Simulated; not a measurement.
The system is FeP.

```
Fe P
1.0
     5.18700    0.00000    0.00000
     0.00000    3.09300    0.00000
     0.00000    0.00000    5.79300
Fe P
4 4
Direct
  0.49500 0.75000 0.30000
  0.50500 0.25000 0.70000
  0.00500 0.25000 0.80000
  0.99500 0.75000 0.20000
  0.31000 0.75000 0.93000
  0.69000 0.25000 0.07000
  0.19000 0.25000 0.43000
  0.81000 0.75000 0.57000
```

Base run:

| Item | Value |
| --- | --- |
| Program | unnamed code |
| Functional | PBE |
| Potentials or basis | built-in PAW |
| Cutoff | 420 eV (not typed: the program's choice for these potentials) |
| k mesh | 5 × 9 × 5 |
| Occupations | fermi-dirac, width 0.05 eV |
| Spin | no spin polarisation |

Its results: band gap on the k mesh none (metal or under the smearing width); pressure -6.4 GPa; largest force 0.332 eV/Å.

The run is repeated on the same cell with these changes: spin from no spin polarisation to collinear spin, ferrimagnetic start. What comes out?

Band gap on the k mesh none (metal or under the smearing width); pressure -4.9 GPa; net moment 0.00 μB per cell; site moments Fe +0.72, -0.72; P -0.00, +0.00 μB; largest force 0.270 eV/Å.

Of two timed runs behind this (PBE single point; inputs of 8 atoms), the shorter took 4.5 s of wall time and the longer 21 s, on 4 threads of Arm Neoverse V1. Launch command: `dft run input.yaml --threads 4 --pin off --max-ram 11264MiB --backend cpu --events-out ev --progress --plain --runs-dir out`. The hosts were shared, and the program was a development build.
